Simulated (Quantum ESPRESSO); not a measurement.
**BAs (F-43m): a volume series of phonon spectra**

Aim: how the vibrations of BAs shift with volume, and the expansion that follows.

Measurements to reproduce:
- volume expansion coefficient 11.55 1e-6/K near room temperature (given in “Basic Physical Properties of Cubic Boron Arsenide (three times its linear coefficient)”, 2019, arxiv:1911.11281)
- volume expansion coefficient 10.8 1e-6/K near room temperature (given in “Thermal expansion coefficients of high thermal conducting BAs and BP materials (three times its linear coefficient)”, 2019, arxiv:1906.04101)

Main program and level: Quantum ESPRESSO 7.5; DFT LDA, scalar-relativistic, plane waves, GBRV ultrasoft pseudopotentials.

### 1. Set-up

Symmetry: F-43m, No. 216, cubic system. Conventional cell: a = 4.777 Å, b = 4.777 Å, c = 4.777 Å, α = 90.00°, β = 90.00°, γ = 90.00°. B has 4 As at 2.07 Å nearest. Nearest to As lie 4 B at 2.07 Å. Farther neighbours are not listed.

As a file:

```cif
data_structure
_symmetry_space_group_name_H-M 'P 1'
_symmetry_Int_Tables_number 1
_cell_length_a 3.3778
_cell_length_b 3.3778
_cell_length_c 3.3778
_cell_angle_alpha 60.000
_cell_angle_beta 60.000
_cell_angle_gamma 60.000
_cell_volume 27.25
loop_
_atom_site_label
_atom_site_type_symbol
_atom_site_fract_x
_atom_site_fract_y
_atom_site_fract_z
_atom_site_occupancy
B1 B 0.00000 0.00000 0.00000 1
As2 As 0.25000 0.25000 0.25000 1
```

### 2. Probe on a coarse mesh

Before spending time, one coarse run tells the gap and the pressure of the starting cell.

The input, probe.in:

```
&CONTROL
  calculation = 'scf'
  prefix      = 'x'
  outdir      = './tmp'
  pseudo_dir  = './pseudo'
  tprnfor     = .true.
  tstress     = .true.
  verbosity   = 'high'
/
&SYSTEM
  ibrav       = 0
  nat         = 2
  ntyp        = 2
  ecutwfc     = 40.0
  ecutrho     = 240.0
  occupations = 'smearing'
  smearing    = 'gaussian'
  degauss     = 0.01
/
&ELECTRONS
  conv_thr         = 1.0d-07
  mixing_beta      = 0.7
  electron_maxstep = 100
/
ATOMIC_SPECIES
 B      10.8100  B.upf
 As     74.9216  As.upf
CELL_PARAMETERS angstrom
     0.000000000    2.388500000    2.388500000
     2.388500000    0.000000000    2.388500000
     2.388500000    2.388500000    0.000000000
ATOMIC_POSITIONS crystal
 B      0.000000000   0.000000000   0.000000000
 As     0.250000000   0.250000000   0.250000000
K_POINTS automatic
 6 6 6 0 0 0
```

The run is started by

```bash
OMP_NUM_THREADS=1 mpirun -n 8 pw.x -nk 8 -in probe.in > probe.out
```

Log:

```text
Program PWSCF v.7.5

     This program is part of the open-source Quantum ESPRESSO suite
     for quantum simulation of materials; please cite
         "P. Giannozzi et al., J. Phys.:Condens. Matter 21 395502 (2009);
         "P. Giannozzi et al., J. Phys.:Condens. Matter 29 465901 (2017);
         "P. Giannozzi et al., J. Chem. Phys. 152 154105 (2020);
     in publications or presentations arising from this work. More details at

     Message from routine setup:
     using ibrav=0 with symmetry is DISCOURAGED, use correct ibrav instead

     G-vector sticks info
     --------------------
     sticks:   dense  smooth     PW     G-vecs:    dense   smooth      PW
     Sum         673     439    151                11575     6231    1139

     Using Slab Decomposition

     bravais-lattice index     =            0
     lattice parameter (alat)  =       6.3832  a.u.
     unit-cell volume          =     183.9087 (a.u.)^3
     number of atoms/cell      =            2
     number of atomic types    =            2
     number of electrons       =         8.00
     number of Kohn-Sham states=            8
     kinetic-energy cutoff     =      40.0000  Ry
     charge density cutoff     =     240.0000  Ry
     scf convergence threshold =      1.0E-07
     mixing beta               =       0.7000
     number of iterations used =            8  plain     mixing
     Exchange-correlation= SLA  PZ   NOGX NOGC
                           (   1   1   0   0   0   0   0)

     celldm(1)=   6.383210  celldm(2)=   0.000000  celldm(3)=   0.000000
     celldm(4)=   0.000000  celldm(5)=   0.000000  celldm(6)=   0.000000

     crystal axes: (cart. coord. in units of alat)
               a(1) = (   0.000000   0.707107   0.707107 )
               a(2) = (   0.707107   0.000000   0.707107 )
               a(3) = (   0.707107   0.707107   0.000000 )

     reciprocal axes: (cart. coord. in units 2 pi/alat)
               b(1) = ( -0.707107  0.707107  0.707107 )
               b(2) = (  0.707107 -0.707107  0.707107 )
               b(3) = (  0.707107  0.707107 -0.707107 )

     PseudoPot. # 1 for B  read from file:
     ./pseudo/B.upf
     Pseudo is Ultrasoft + core correction, Zval =  3.0
     Using radial grid of  781 points,  4 beta functions with:
                l(1) =   0
                l(2) =   0
                l(3) =   1
                l(4) =   1
     Q(r) pseudized with  8 coefficients,  rinner =    1.100   1.100   1.100

     PseudoPot. # 2 for As read from file:
     ./pseudo/As.upf
     Pseudo is Ultrasoft + core correction, Zval =  5.0
     Using radial grid of  875 points,  6 beta functions with:
                l(1) =   0
                l(2) =   0
                l(3) =   1
                l(4) =   1
                l(5) =   2
                l(6) =   2
     Q(r) pseudized with  8 coefficients,  rinner =    1.300   1.300   1.300
                                                       1.300   1.300

     atomic species   valence    mass     pseudopotential
     B                 3.00    10.81000     B ( 1.00)
     As                5.00    74.92160     As( 1.00)

     24 Sym. Ops. (no inversion) found

                                    s                        frac. trans.

      isym =  1     identity

 cryst.   s( 1) = (     1          0          0      )
                  (     0          1          0      )
                  (     0          0          1      )

 cart.    s( 1) = (  1.0000000 -0.0000000  0.0000000 )
                  ( -0.0000000  1.0000000  0.0000000 )
                  ( -0.0000000  0.0000000  1.0000000 )

      isym =  2     180 deg rotation - cart. axis [0,0,1]

 cryst.   s( 2) = (     0          1         -1      )
                  (     1          0         -1      )
                  (     0          0         -1      )

 cart.    s( 2) = ( -1.0000000  0.0000000  0.0000000 )
                  (  0.0000000 -1.0000000  0.0000000 )
                  (  0.0000000 -0.0000000  1.0000000 )

      isym =  3     180 deg rotation - cart. axis [0,1,0]

 cryst.   s( 3) = (     0         -1          1      )
                  (     0         -1          0      )
                  (     1         -1          0      )

 cart.    s( 3) = ( -1.0000000 -0.0000000 -0.0000000 )
                  (  0.0000000  1.0000000 -0.0000000 )
                  (  0.0000000  0.0000000 -1.0000000 )

      isym =  4     180 deg rotation - cart. axis [1,0,0]

 cryst.   s( 4) = (    -1          0          0      )
                  (    -1          0          1      )
                  (    -1          1          0      )

 cart.    s( 4) = (  1.0000000  0.0000000 -0.0000000 )
                  ( -0.0000000 -1.0000000 -0.0000000 )
                  ( -0.0000000 -0.0000000 -1.0000000 )

      isym =  5     120 deg rotation - cart. axis [-1,-1,-1]

 cryst.   s( 5) = (     0          0          1      )
[...]
cart.    s( 5) = (  0.0000000  1.0000000 -0.0000000 )
[...]
isym =  6     120 deg rotation - cart. axis [-1,1,1]

 cryst.   s( 6) = (     1         -1          0      )
[...]
cart.    s( 6) = ( -0.0000000 -1.0000000 -0.0000000 )
[...]
isym =  7     120 deg rotation - cart. axis [1,1,-1]

 cryst.   s( 7) = (    -1          1          0      )
[...]
cart.    s( 7) = ( -0.0000000  1.0000000  0.0000000 )
[...]
isym =  8     120 deg rotation - cart. axis [1,-1,1]

 cryst.   s( 8) = (     0          0         -1      )
[...]
cart.    s( 8) = (  0.0000000 -1.0000000  0.0000000 )
[...]
isym =  9     120 deg rotation - cart. axis [1,1,1]

 cryst.   s( 9) = (     0          1          0      )
[...]
cart.    s( 9) = ( -0.0000000  0.0000000  1.0000000 )
[...]
isym = 10     120 deg rotation - cart. axis [-1,1,-1]

 cryst.   s(10) = (    -1          0          1      )
[...]
cart.    s(10) = (  0.0000000 -0.0000000  1.0000000 )
[...]
isym = 11     120 deg rotation - cart. axis [1,-1,-1]

 cryst.   s(11) = (     1          0         -1      )
[...]
cart.    s(11) = (  0.0000000  0.0000000 -1.0000000 )
[...]
isym = 12     120 deg rotation - cart. axis [-1,-1,1]

 cryst.   s(12) = (     0         -1          0      )
[...]
cart.    s(12) = ( -0.0000000 -0.0000000 -1.0000000 )
[...]
isym = 13     inv. 180 deg rotation - cart. axis [1,1,0]

[...]
occupation numbers
     1.0000   1.0000   1.0000   1.0000   0.0000   0.0000   0.0000   0.0000

          k = 0.1179 0.1179-0.1179 (   791 PWs)   bands (ev):

    -6.5724   5.4212   7.6945   7.6945  11.6594  12.5258  12.5258  15.0525

     occupation numbers
     1.0000   1.0000   1.0000   1.0000   0.0000   0.0000   0.0000   0.0000

          k = 0.2357 0.2357-0.2357 (   769 PWs)   bands (ev):

    -5.3137   1.6470   6.8658   6.8658  11.2337  13.1855  13.1855  17.0193

     occupation numbers
     1.0000   1.0000   1.0000   1.0000   0.0000   0.0000   0.0000   0.0000

          k =-0.3536-0.3536 0.3536 (   778 PWs)   bands (ev):

    -4.1745  -0.3859   6.5630   6.5630  11.0660  13.1331  13.1331  17.1794

     occupation numbers
     1.0000   1.0000   1.0000   1.0000   0.0000   0.0000   0.0000   0.0000

          k = 0.2357 0.0000-0.0000 (   793 PWs)   bands (ev):

    -6.4205   6.1084   6.6630   6.6630  10.5796  13.9982  13.9982  14.0366

     occupation numbers
     1.0000   1.0000   1.0000   1.0000   0.0000   0.0000   0.0000   0.0000

          k = 0.3536 0.1179-0.1179 (   795 PWs)   bands (ev):

    -5.4151   2.9176   5.7498   5.8624  11.0644  13.6731  14.7914  15.0904

     occupation numbers
     1.0000   1.0000   1.0000   1.0000   0.0000   0.0000   0.0000   0.0000

          k =-0.2357-0.4714 0.4714 (   792 PWs)   bands (ev):

    -4.0083   0.2004   4.7249   5.7912  11.3735  13.9157  14.7317  16.6228

     occupation numbers
     1.0000   1.0000   1.0000   1.0000   0.0000   0.0000   0.0000   0.0000

          k =-0.1179-0.3536 0.3536 (   792 PWs)   bands (ev):

    -4.4444   0.9249   4.3293   6.4488  11.8768  13.9991  14.0528  16.9777

     occupation numbers
     1.0000   1.0000   1.0000   1.0000   0.0000   0.0000   0.0000   0.0000

          k = 0.0000-0.2357 0.2357 (   791 PWs)   bands (ev):

[...]
occupation numbers
[...]
k = 0.4714 0.0000-0.0000 (   797 PWs)   bands (ev):

[...]
occupation numbers
[...]
k =-0.1179-0.5893 0.5893 (   779 PWs)   bands (ev):

[...]
occupation numbers
[...]
k =-0.0000-0.4714 0.4714 (   792 PWs)   bands (ev):

[...]
occupation numbers
[...]
k =-0.7071 0.0000 0.0000 (   790 PWs)   bands (ev):

    -2.9015  -0.0530   4.3026   4.3026   9.6985   9.7870  19.6653  19.6653

     occupation numbers
     1.0000   1.0000   1.0000   1.0000   0.0000   0.0000   0.0000   0.0000

          k =-0.2357-0.4714 0.7071 (   781 PWs)   bands (ev):

    -4.2442   1.6676   3.4958   5.1562  12.1151  13.5342  14.2295  17.3924

     occupation numbers
     1.0000   1.0000   1.0000   1.0000   0.0000   0.0000   0.0000   0.0000

          k =-0.1179-0.3536 0.5893 (   780 PWs)   bands (ev):

    -3.2393   0.3989   2.9562   4.5029  12.6588  13.6015  15.8078  17.2480

     occupation numbers
     1.0000   1.0000   1.0000   1.0000   0.0000   0.0000   0.0000   0.0000

          k =-0.7071 0.2357 0.0000 (   772 PWs)   bands (ev):

    -2.7819   0.2835   3.2112   3.3981  12.1344  12.2865  17.0330  17.2041

     occupation numbers
     1.0000   1.0000   1.0000   1.0000   0.0000   0.0000   0.0000   0.0000

     the Fermi energy is     8.9632 ev

!    total energy              =     -46.19060100 Ry
     estimated scf accuracy    <       0.00000002 Ry
     smearing contrib. (-TS)   =      -0.00000000 Ry
     internal energy E=F+TS    =     -46.19060100 Ry

     The total energy is F=E-TS. E is the sum of the following terms:
     one-electron contribution =       6.63207277 Ry
     hartree contribution      =       1.24949174 Ry
     xc contribution           =     -34.13874682 Ry
     ewald contribution        =     -19.93341868 Ry

     convergence has been achieved in   6 iterations

     Forces acting on atoms (cartesian axes, Ry/au):

     atom    1 type  1   force =    -0.00000000   -0.00000000    0.00000000
     atom    2 type  2   force =     0.00000000    0.00000000   -0.00000000
     The non-local contrib.  to forces
     atom    1 type  1   force =     0.00000000    0.00000000    0.00000000
     atom    2 type  2   force =     0.00000000    0.00000000   -0.00000000
     The ionic contribution  to forces
     atom    1 type  1   force =    -0.00000000    0.00000000    0.00000000
     atom    2 type  2   force =    -0.00000000    0.00000000   -0.00000000
     The local contribution  to forces
     atom    1 type  1   force =     0.00000000    0.00000000    0.00000000
     atom    2 type  2   force =     0.00000000    0.00000000    0.00000000
     The core correction contribution to forces
     atom    1 type  1   force =     0.00000000    0.00000000   -0.00000000
     atom    2 type  2   force =     0.00000000    0.00000000    0.00000000
     The Hubbard contrib.    to forces
     atom    1 type  1   force =     0.00000000    0.00000000    0.00000000
     atom    2 type  2   force =     0.00000000    0.00000000    0.00000000
     The SCF correction term to forces
     atom    1 type  1   force =     0.00000000   -0.00000000    0.00000000
     atom    2 type  2   force =     0.00000000   -0.00000000   -0.00000000

     Total force =     0.000000     Total SCF correction =     0.000000

     Computing stress (Cartesian axis) and pressure

          total   stress  (Ry/bohr**3)                   (kbar)     P=      -25.50
  -0.00017333   0.00000000   0.00000000          -25.50        0.00        0.00
   0.00000000  -0.00017333   0.00000000            0.00      -25.50        0.00
   0.00000000   0.00000000  -0.00017333            0.00        0.00      -25.50

     kinetic stress (kbar)   4353.52     -0.00      0.00
                               -0.00   4353.52     -0.00
                                0.00     -0.00   4353.52

     local   stress (kbar)   6863.83     -0.00     -0.00
                               -0.00   6863.83     -0.00
                               -0.00     -0.00   6863.83

     nonloc. stress (kbar)  -4213.38      0.00      0.00
                                0.00  -4213.38     -0.00
                                0.00     -0.00  -4213.38

     hartree stress (kbar)    333.15      0.00      0.00
                                0.00    333.15      0.00
                                0.00      0.00    333.15

     exc-cor stress (kbar)  20853.95      0.00      0.00
                                0.00  20853.95      0.00
                                0.00      0.00  20853.95

     corecor stress (kbar) -22901.77      0.00      0.00
                                0.00 -22901.77      0.00
                                0.00      0.00 -22901.77

     ewald   stress (kbar)  -5314.79      0.00      0.00
                                0.00  -5314.79      0.00
                                0.00      0.00  -5314.79

     hubbard stress (kbar)      0.00      0.00      0.00
                                0.00      0.00      0.00
                                0.00      0.00      0.00

     DFT-D   stress (kbar)      0.00      0.00      0.00
[...]
XDM     stress (kbar)      0.00      0.00      0.00
[...]
dft-nl  stress (kbar)      0.00      0.00      0.00
                                0.00      0.00      0.00
                                0.00      0.00      0.00

     TS-vdW  stress (kbar)      0.00      0.00      0.00
                                0.00      0.00      0.00
                                0.00      0.00      0.00

     MDB     stress (kbar)      0.00      0.00      0.00
                                0.00      0.00      0.00
                                0.00      0.00      0.00

     3D-RISM stress (kbar)      0.00      0.00      0.00
                                0.00      0.00      0.00
                                0.00      0.00      0.00

     Writing all to output data dir ./tmp/x.save/ :
     XML data file, charge density, pseudopotentials, collected wavefunctions

   JOB DONE.
```

It took 1.1 s on 8 MPI ranks of Arm Neoverse V2, shared host.

A gap read on the k-mesh alone can miss the band edges.

Numbers from this step:

* volume per atom: 13.63 Å³
* pressure: -2.55 GPa
* gap on the k-mesh: 1.222 eV

The start is under -2.5 GPa at this level and looks like an insulator or semiconductor on this mesh.

[end of part 1 of 9]

[Logs are printed without paths, hosts, clocks, repeated set-up lines and the standing remarks that a program may print on its own settings, such as how far it seeks lower states.]

[Hosts, paths, dates, database ids (printed as entryN), source tags and the programs' standing remarks are cut or masked in the printed files.]

[A step with changed settings may run another functional than the one named; its input shows which.]

[Of the runs on displaced cells, only some may be shown.]
